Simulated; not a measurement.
**NbB2: response to strain**

NbB2 is deformed so: equal xx and yy strain of -2 %. What stress and forces result, by LAPW, PAW and all-electron datasets made for the crystal?

Program: an electronic-structure code. Level of theory: DFT PBEsol, scalar-relativistic. These are calculated values, not measurements.

### 1 Starting point

Symmetry: P6/mmm, No. 191, hexagonal system. The conventional cell has a = 3.110 Å, b = 3.110 Å, c = 3.270 Å, α = 90.00°, β = 90.00°, γ = 120.00°. Nb (site symmetry 6/mmm) has 12 B at 2.43 Å as nearest neighbours. Around B (site symmetry -6m2) lie 3 B at 1.80 Å and 6 Nb at 2.43 Å.

As a file:

```
Nb B
1.0
     3.11000    0.00000    0.00000
    -1.55500    2.69334    0.00000
     0.00000    0.00000    3.27000
Nb B
1 2
Direct
  0.00000 0.00000 0.00000
  0.33333 0.66667 0.50000
  0.66667 0.33333 0.50000
```

Atoms are numbered in the order of the input: Nb1, B2, B3.

### 2 The deformed structure

Space group P6/mmm before, P6/mmm after.

### 3 LAPW, all electrons

File input.yaml:

```yaml
crystal:
  lattice:
    - [3.0478004219, 0.0, 0.0]
    - [-1.523900211, 2.639472591, 0.0]
    - [0.0, 0.0, 3.27]
  atoms:
    - { symbol: Nb, position: [0.0, 0.0, 0.0] }
    - { symbol: B, position: [0.3333333333, 0.6666666667, 0.5] }
    - { symbol: B, position: [0.6666666667, 0.3333333333, 0.5] }
kpoints:
  mp_grid: { grid: [15, 15, 13] }
  band_path:
    path:
      - [0.0, 0.0, 0.0]
      - [0.5, 0.0, 0.0]
      - [0.3333333333, 0.3333333333, 0.0]
      - [0.0, 0.0, 0.0]
      - [0.0, 0.0, 0.5]
      - [0.5, 0.0, 0.5]
      - [0.3333333333, 0.3333333333, 0.5]
      - [0.0, 0.0, 0.5]
      - [0.5, 0.0, 0.5]
    npoints: 5
scf:
  occupations: { method: fermi_dirac, width: 0.08 }
hamiltonian:
  xc: pbesol
  pseudopotentials: { kind: all_electron, lapw: { basis_error: 0.001 } }
output:
  forces: true
  stress: true
  eigenvalues: true
```

The run is started by

```sh
dft run input.yaml --threads 1 --pin off --max-ram 4096MiB --backend cpu --events-out ev --progress --plain --runs-dir out
```

The program printed:

```text
LAPW: plane waves up to 8.969 Å⁻¹, error target 1.0e-3 eV per atom; small_component_spin mean_spin; B in spheres of 0.880 Å, 5 of its electrons in bands, Dirac shells []; Nb in spheres of 1.214 Å, 31 of its electrons in bands, Dirac shells []
Engine: dft
Pseudopotentials: kind: all_electron
Pseudopotential: Nb, LAPW, valence charge 31, Koelling and Harmon's equation, gaussian nucleus
Pseudopotential: B, LAPW, valence charge 5, Koelling and Harmon's equation, gaussian nucleus
Functional definition: PBEsol
  exchange = pbesol_x
  correlation = pbesol_c
Crystal: 3 atoms, lattice volume = 26.306 Å³
Basis set: ecut = 306.5128396016683 eV, 327 PW (Γ), exchange–correlation at level 2
Bands: 25, of which v1, the nominal top of the filled ones, is band 21 counted from 1 (20 counted from 0)
Symmetry: 24 space group operations
Space group: P6/mmm (ITA 191), of the structure as read, at distance tolerance 3.0e-5 Å
k-points: 189 of 2925
Non-local potential: Nb, projectors of the file, none
Non-local potential: B, projectors of the file, none
Initial density: superposition of atomic densities (chi_scale 0.1, normalization cell, long waves kept (reshape's long-wave potential 0.00 eV rms))
Initial wavefunctions: plane waves of lowest kinetic energy (no species holds an atomic orbital)
Functional: x = pbesol(κ = 0.804, μ = 0.12345679012345678), c = pbesol(β = 0.046)
iter 1 solved again at ethr=2.26e-2 eV; its pass at ethr=1.00e-1 eV (dr2=9.25e0 eV) is discarded
SCF iter   1: F=—  HF=-105240.491963 eV  |F-HF|=—  |Δ(HF+E_count)|=         —  Δρ=1.38e-1  dr2=9.26e0  ethr=2.26e-2  ⟨swp⟩=2.0  Hψ=30107  notcnv=0
preconditioner: auto → none  [metal: Δε(μ)=0.019 eV  Ē_g=11.067 eV  σ=0.080 eV  W_gap=0.06  n_scr=8 (ndim 8)  ℏωp=24.0 eV  f_vac=0.000  D(μ)=1.02/eV (n_scr^D=8)  sad-step TF]
SCF iter   2: F=—  HF=-105237.498641 eV  |F-HF|=—  |Δ(HF+E_count)|=    2.99e0  Δρ=5.37e-2  dr2=1.42e0  ethr=2.26e-2  ⟨swp⟩=2.2  Hψ=12445  notcnv=0
iter 3 solved again at ethr=1.66e-4 eV; its pass at ethr=3.46e-3 eV (dr2=6.82e-2 eV) is discarded
SCF iter   3: F=—  HF=-105237.186816 eV  |F-HF|=—  |Δ(HF+E_count)|=   3.12e-1  Δρ=1.40e-2  dr2=6.83e-2  ethr=1.66e-4  ⟨swp⟩=2.0  Hψ=24852  notcnv=0
SCF iter   4: F=—  HF=-105237.148518 eV  |F-HF|=—  |Δ(HF+E_count)|=         —  Δρ=4.96e-3  dr2=4.41e-3  ethr=1.66e-4  ⟨swp⟩=2.9  Hψ=14330  notcnv=0
the basis was enlarged: its passes take 36.5 KiB over the memory plan, 1 of 1 planned eigensolver slots
SCF iter   5: F=—  HF=-105237.140971 eV  |F-HF|=—  |Δ(HF+E_count)|=   7.55e-3  Δρ=1.56e-3  dr2=3.57e-4  ethr=1.08e-5  ⟨swp⟩=2.9  Hψ=13977  notcnv=0
SCF iter   6: F=—  HF=-105237.140856 eV  |F-HF|=—  |Δ(HF+E_count)|=   1.14e-4  Δρ=2.65e-4  dr2=2.06e-5  ethr=8.71e-7  ⟨swp⟩=2.0  Hψ=13430  notcnv=0
SCF iter   7: F=—  HF=-105237.140832 eV  |F-HF|=—  |Δ(HF+E_count)|=   2.46e-5  Δρ=3.76e-5  dr2=5.30e-7  ethr=5.02e-8  ⟨swp⟩=2.4  Hψ=13512  notcnv=0
SCF iter   8: F=-105237.140831 eV  HF=-105237.140831 eV  |F-HF|=1.30e-8  |Δ(HF+E_count)|=   9.06e-7  Δρ=5.06e-6  dr2=1.00e-8  ethr=1.29e-9  ⟨swp⟩=3.0  Hψ=13893  notcnv=0
SCF 1 converged in 8 iterations: F = -105237.140831 eV  dr2 = 1.00e-8
NSCF: frozen V_eff on 41 k-points
SCF converged after 8 iterations
Free energy (F): -105237.140831 eV
Harris-Foulkes:  -105237.140831 eV  (|F-HF|=1.30e-8)
Internal energy: -105237.120823 eV  (E = F + TS)
E sigma→0 (E₀):  -105237.130827 eV
Entropy (-TS):   -0.020008 eV (-6.669 meV/atom)
Fermi energy:    21.041662 eV
--- Per-component energies (eV) ---
  E_band       = -5064.280617
  E_kinetic    = 108819.459946
  E_xc         = -3402.022732
  E_electrostatic = -210654.558037  (all electrons and nuclei)
  E_smearing   = -0.020008  (= −TS)
  E_closure    = 0.000000  (closes the sum)
  E_atoms      = -105209.714664  (free atoms, spherical and without spin; not in F)
  Σ components = -105237.140831   (vs F -105237.140831, Δ=0.00e0)
  Basis errors (estimates in eV, not in F): energy 4.8e-4 per atom: plane waves 4.4e-4 (2.4e-4 summed), levels above the bands 1.3e-27, relativity 1.1e-8, radial functions 3.7e-5, core shells 8.7e-12; eigenvalues (radial functions only) 2.9e-6; not estimated: angular momenta, meshes, grids; target (lapw.basis_error) 1.0e-3; muffin-tin radii B 0.880 Å, Nb 1.214 Å
--- Forces (eV/Å), atoms counted from 1 ---
  atom   1  Nb     0.00000000     0.00000000     0.00000000
  atom   2  B     -0.00000000    -0.00000000     0.00000000
  atom   3  B      0.00000000     0.00000000     0.00000000
  max |Σ_I F_I| component: 3.70e-17 eV/Å
--- Stress (GPa, compression-positive) ---
       13.451160       0.000000       0.000000
        0.000000      13.451160       0.000000
        0.000000       0.000000       9.718750
  P = ⅓ Tr σ = 12.2070 GPa (122.070 kbar)
--- Band table (eV; the first three rows and the last of 189) ---
  k-point 0: bands = ["-414.2615", "-322.4128", "-322.3929", "-322.3929", "-172.2683", "-172.2627", "-172.2627", "-172.2482", "-172.2482", "-151.8631", "-151.8468", "-34.5479", "-10.7938", "-10.2736", "-10.2736", "6.4415", "16.4830", "16.5341", "16.5341", "17.8000", "22.4017", "22.4017", "24.3338", "24.3338", "25.4530"]
  k-point 1: bands = ["-414.2615", "-322.4128", "-322.3929", "-322.3929", "-172.2683", "-172.2627", "-172.2627", "-172.2482", "-172.2482", "-151.8631", "-151.8468", "-34.5462", "-10.8197", "-10.2716", "-10.2716", "6.5452", "16.0947", "16.6031", "16.6031", "18.1460", "21.9883", "21.9883", "24.1075", "24.1075", "25.6569"]
  k-point 2: bands = ["-414.2615", "-322.4128", "-322.3929", "-322.3929", "-172.2683", "-172.2627", "-172.2627", "-172.2482", "-172.2482", "-151.8631", "-151.8468", "-34.5417", "-10.8910", "-10.2660", "-10.2660", "6.8453", "15.3356", "16.8090", "16.8090", "18.8040", "21.2078", "21.2078", "23.4995", "23.4995", "25.6060"]
  k-point 188: bands = ["-414.2615", "-322.4128", "-322.3929", "-322.3929", "-172.2683", "-172.2627", "-172.2627", "-172.2482", "-172.2482", "-151.8549", "-151.8549", "-34.3948", "-10.9771", "-10.8380", "-10.8380", "10.5917", "10.5917", "14.6659", "16.5980", "16.5980", "23.3978", "25.8713", "25.8713", "26.5615", "26.5615"]
```

Run time: 45 s. Hardware: 1 thread of Arm Neoverse V1, shared host; peak memory 0.55 GiB.

This run gives: pressure 12.21 GPa; no gap.

### 4 PAW on the default files

File input.yaml:

```yaml
crystal:
  lattice:
    - [3.0478004219, 0.0, 0.0]
    - [-1.523900211, 2.639472591, 0.0]
    - [0.0, 0.0, 3.27]
  atoms:
    - { symbol: Nb, position: [0.0, 0.0, 0.0] }
    - { symbol: B, position: [0.3333333333, 0.6666666667, 0.5] }
    - { symbol: B, position: [0.6666666667, 0.3333333333, 0.5] }
kpoints:
  mp_grid: { grid: [15, 15, 13] }
scf:
  occupations: { method: fermi_dirac, width: 0.08 }
hamiltonian:
  xc: pbesol
  pseudopotentials: { kind: paw }
output:
  forces: true
  stress: true
  eigenvalues: true
  efg: { contact_densities: true }
```

The run is started by

```sh
dft run input.yaml --threads 1 --pin off --max-ram 4096MiB --backend cpu --events-out ev --progress --plain --runs-dir out
```

The program printed:

```text
Nb: output.efg is read without spin–orbit coupling, which moves field gradients at and beside such atoms by some per cent and up to a factor of two; PAW files take it under magnetization.noncollinear and magnetization.spin_orbit
[... 1 set-up line as earlier in the session ...]
Pseudopotentials: kind: paw
Pseudopotential: Nb, paw, valence charge 13, recommended cutoff 420 eV (normal)
Pseudopotential: B, paw, valence charge 3, recommended cutoff 420 eV (normal)
[... 3 set-up lines as earlier in the session ...]
Crystal: 3 atoms, lattice volume = 26.306 Å³
Basis set: ecut = 420 eV, 527 PW (Γ), exchange–correlation on 48×48×48 points (8 copies of the dense FFT grid, shifted against one another)
Bands: 14, of which v1, the nominal top of the filled ones, is band 10 counted from 1 (9 counted from 0)
[... 2 set-up lines as earlier in the session ...]
k-points: 189 of 2925
Non-local potential: Nb, projectors of the file, l = 0: 3, l = 1: 2, l = 2: 2, l = 3: 1
Non-local potential: B, projectors of the file, l = 0: 2, l = 1: 2, l = 2: 1
PAW form: soft (Blöchl's): semilocal exchange-correlation on the pseudo side does not see the compensation charge
PAW frozen core: Nb, regenerated for the run's functional, and the local potential with it (the file was generated under x = pbe(κ = 0.804, μ = 0.2195149727645171), c = pbe(β = 0.06672455060314922))
PAW frozen core: B, regenerated for the run's functional, and the local potential with it (the file was generated under x = pbe(κ = 0.804, μ = 0.2195149727645171), c = pbe(β = 0.06672455060314922))
PAW one-centre angular grid: Nb, 590 points (default); XC on 64 Gauss nodes
PAW one-centre angular grid: B, 110 points (default); XC on 64 Gauss nodes
Initial density: superposition of atomic densities (neutral atoms: chi_scale 0, normalization atom), corrected by the library's trained network
Initial wavefunctions: pseudopotential atomic-orbital guess
[... 1 set-up line as earlier in the session ...]
SCF iter   1: F=—  HF=-4803.126849 eV  |F-HF|=—  |Δ(HF+E_count)|=         —  Δρ=4.71e-3  dr2=7.56e-3  ethr=1.77e-3  ⟨swp⟩=5.3  Hψ=14377  notcnv=0
preconditioner: auto → none  [metal: Δε(μ)=0.013 eV  Ē_g=9.733 eV  σ=0.080 eV  W_gap=0.04  n_scr=8 (ndim 8)  ℏωp=24.0 eV  f_vac=0.000  D(μ)=0.94/eV (n_scr^D=8)  sad-step TF]
SCF iter   2: F=—  HF=-4803.125626 eV  |F-HF|=—  |Δ(HF+E_count)|=   1.22e-3  Δρ=3.25e-3  dr2=4.33e-3  ethr=3.98e-5  ⟨swp⟩=1.0  Hψ=4180  notcnv=0
SCF iter   3: F=—  HF=-4803.124491 eV  |F-HF|=—  |Δ(HF+E_count)|=   1.13e-3  Δρ=8.17e-4  dr2=9.47e-5  ethr=2.28e-5  ⟨swp⟩=2.0  Hψ=3542  notcnv=0
SCF iter   4: F=—  HF=-4803.124455 eV  |F-HF|=—  |Δ(HF+E_count)|=   3.64e-5  Δρ=1.99e-4  dr2=3.80e-6  ethr=4.98e-7  ⟨swp⟩=2.0  Hψ=4420  notcnv=0
SCF iter   5: F=—  HF=-4803.124455 eV  |F-HF|=—  |Δ(HF+E_count)|=   5.18e-7  Δρ=3.16e-5  dr2=1.83e-7  ethr=2.00e-8  ⟨swp⟩=2.8  Hψ=4389  notcnv=0
SCF iter   6: F=-4803.124454 eV  HF=-4803.124454 eV  |F-HF|=1.13e-8  |Δ(HF+E_count)|=   7.26e-8  Δρ=1.05e-5  dr2=1.55e-8  ethr=5.26e-10  ⟨swp⟩=4.3  Hψ=8684  notcnv=0
SCF 1 converged in 6 iterations: F = -4803.124454 eV  dr2 = 1.55e-8
SCF converged after 6 iterations
Free energy (F): -4803.124454 eV
Harris-Foulkes:  -4803.124454 eV  (|F-HF|=1.13e-8)
Internal energy: -4803.104438 eV  (E = F + TS)
E sigma→0 (E₀):  -4803.114446 eV
Entropy (-TS):   -0.020016 eV (-6.672 meV/atom)
Fermi energy:    19.397092 eV
--- Per-component energies (eV) ---
  E_band       = -2.608181
  E_kinetic    = 502.662907
  E_local      = -678.461512  (includes V_loc(G=0)·N_el)
  E_nonlocal   = 142.763150
  E_hartree    = 219.641726
  E_xc         = -243.039957
  E_vxc        = -294.750810  (∫ρ·V_xc dr)
  E_paw        = -3168.739887  (= ΣΔE_a)
  E_vpaw       = -114.102923  (= ΣTr[D̂ρ^β])
  E_aug_tail   = 0.000001  (compensation charges beyond the density's cutoff)
  E_ewald      = -1578.148996
  E_core_change = 0.218131  (= ΣΔE_core)
  E_smearing   = -0.020016  (= −TS)
  E_closure    = -0.000000  (closes the sum)
  Σ components = -4803.124454   (vs F -4803.124454, Δ=0.00e0)
--- Forces (eV/Å), atoms counted from 1 ---
  atom   1  Nb     0.00000000    -0.00000000     0.00000000
  atom   2  B     -0.00000000    -0.00000000     0.00000000
  atom   3  B      0.00000000     0.00000000     0.00000000
  max |Σ_I F_I| component: 7.40e-17 eV/Å
--- Stress (GPa, compression-positive) ---
       13.507301       0.000000       0.000000
        0.000000      13.507301       0.000000
        0.000000       0.000000       9.734541
  P = ⅓ Tr σ = 12.2497 GPa (122.497 kbar)
--- PAW observables at the nuclei: V_zz in 10²¹ V/m², potentials from the cell's mean, atoms counted from 1 ---
  atom   1  Nb V_zz =    +5.095473   η = 0.0000   by run symmetry: allowed
            electrostatic potential = -6145.028227 V   contact ρ = 540025.347337 e/Å³
  atom   2  B  V_zz =    +0.066528   η = 0.0000   by run symmetry: allowed
            electrostatic potential = -335.840758 V   contact ρ = 481.307694 e/Å³
  atom   3  B  V_zz =    +0.066528   η = 0.0000   by run symmetry: allowed
            electrostatic potential = -335.840758 V   contact ρ = 481.307694 e/Å³
--- Band table (eV; the first three rows and the last of 189) ---
  k-point 0: bands = ["-36.1910", "-12.4420", "-11.9201", "-11.9201", "4.7966", "14.8388", "14.8903", "14.8903", "16.1564", "20.7551", "20.7551", "22.6873", "22.6873", "23.8102"]
  k-point 1: bands = ["-36.1894", "-12.4680", "-11.9181", "-11.9181", "4.9004", "14.4510", "14.9593", "14.9593", "16.5022", "20.3424", "20.3424", "22.4614", "22.4614", "24.0099"]
  k-point 2: bands = ["-36.1849", "-12.5392", "-11.9125", "-11.9125", "5.2006", "13.6923", "15.1655", "15.1655", "17.1594", "19.5626", "19.5626", "21.8542", "21.8542", "23.9592"]
  k-point 188: bands = ["-36.0378", "-12.6252", "-12.4843", "-12.4843", "8.9482", "8.9482", "13.0226", "14.9543", "14.9543", "21.7516", "24.2248", "24.2248", "24.9160", "24.9160"]
```

Wall time 6.2 s (1 thread of Arm Neoverse V1, shared host); peak memory 0.37 GiB.

This run gives: pressure 12.25 GPa; no gap; Vzz Nb1 5.10 (η = 0.00), B2 0.07 (η = 0.00) (10²¹ V/m²).

[end of part 1 of 2]
